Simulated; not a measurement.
## AlGaAs2: hydrostatic pressure series

The calculation used DFT PBEsol, scalar-relativistic, plane waves, PAW. (420 eV cutoff, 12×12×12 k-mesh, Gaussian smearing of 0.02 eV, no spin polarisation)

The relaxed crystal:

```xyz
4
Lattice="2.0043 1.1572 6.5443 -2.0043 1.1572 6.5443 0.0000 -2.3143 6.5443" Properties=species:S:1:pos:R:3 pbc="T T T"
Al    0.0000    0.0000   19.6284
Ga    0.0000    0.0000    9.8191
As    0.0000    0.0000    2.4541
As    0.0000    0.0000   12.2724
```

Cell and atoms are relaxed at each pressure within the symmetry of the start, at zero temperature, so transitions that lower the symmetry aren't seen. The k-mesh given is that at zero pressure and may differ at others. a, b and c are the lengths of the cell vectors above. Gaps are Kohn–Sham gaps over the whole zone.

```
P (GPa) V (Å³/atom) V/V0  a (Å) b (Å) c (Å)
     -3        23.86  1.048  7.051  7.051  7.051
      0        22.77  1.000  6.941  6.941  6.941
      3        21.91  0.962  6.853  6.853  6.853
      8        20.75  0.911  6.730  6.730  6.730
     15        19.55  0.859  6.598  6.598  6.598
     30        17.77  0.781  6.390  6.390  6.390
     60        15.61  0.686  6.104  6.104  6.104
```

**Question.** What bulk modulus and pressure derivative fit these points?

**Answer.** A third-order Birch–Murnaghan fit gives B0 = 72 GPa and B0' = 4.2.

**Question.** What does pressure do to the gap?

**Answer.** The gaps are 0.54 eV at -3 GPa, 0.82 eV at 0 GPa, 1.04 eV at 3 GPa, 1.15 eV at 8 GPa, 1.03 eV at 15 GPa, 0.80 eV at 30 GPa, 0.43 eV at 60 GPa.

Timing: 13 of the runs behind this (inputs of 4 atoms) took 78 s to 7.1 min of wall time each (median 1.8 min), on 1 to 2 threads of Intel Xeon at 2.5 GHz (Skylake/Cascade Lake) or Intel Xeon at 2.7 GHz. For example: PBEsol cell relaxation, 93 s on 2 threads. Launch command of the longest: `dft run input.yaml --threads 1 --pin off --max-ram 2560MiB --backend cpu --events-out ev --progress --plain --runs-dir out`. The hosts were shared, so the times are rough. The program was a development build.
